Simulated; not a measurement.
Crystal: Ta2O5.

```
Ta O
1.0
     3.84141    0.00000    0.00000
     0.00000    3.86272    0.00000
    -1.81894    0.00000    6.52896
Ta O
2 5
Direct
  0.35047 0.00000 0.20869
  0.64953 0.00000 0.79131
  0.50000 0.00000 0.50000
  0.81024 0.00000 0.12938
  0.18976 0.00000 0.87062
  0.33788 0.50000 0.20167
  0.66212 0.50000 0.79833
```

The cell comes from a database or a generator and needn't be the stable form of this composition.

Base run:

- Program: an electronic-structure code
- Functional: PBE
- Potentials or basis: built-in PAW
- Cutoff: 800 eV
- Density cutoff: 3200 eV
- k mesh: 7 × 7 × 4
- Occupations: fermi-dirac, width 0.05 eV
- Spin: no spin polarisation

Its results: band gap on the k mesh 2.33 eV, indirect (least direct gap 2.92 eV); pressure 4.2 GPa; largest force 0.070 eV/Å.

Problem. The run is repeated on the same cell with these changes: functional from PBE to RPBE; cutoff from 800 eV to 420 eV (not typed: the program's choice for these potentials). What comes out?

Solution. Band gap on the k mesh 2.38 eV, indirect (least direct gap 2.96 eV); pressure 7.8 GPa; largest force 0.120 eV/Å.

RPBE binds less tightly than PBE, so the same cell stands under more pressure.

Caveats: spin-orbit coupling is left out, which moves the levels of the heavy elements; odd divisions of the mesh miss points on the zone boundary, where band edges often lie, so the gap on the mesh can be too wide (some runs); the k mesh misses the band edges, so the gap on the mesh is wider than the one along the path (some runs); the PAW data sets come from PBE, with cores solved anew for the run's functional, which leaves a small shift of forces and pressure (some runs).

Wall time of the runs with 7 atoms in the input: RPBE band structure, 8.1 s on 4 threads of Arm Neoverse V2; PBE single point, 8.7 s on 4 threads of Arm Neoverse V1. Launch command: `dft run input.yaml --threads 4 --pin off --max-ram 11264MiB --backend cpu --events-out ev --progress --plain --runs-dir out`. Each time covers all that its run computed. The hosts were shared, and the program was a development build.
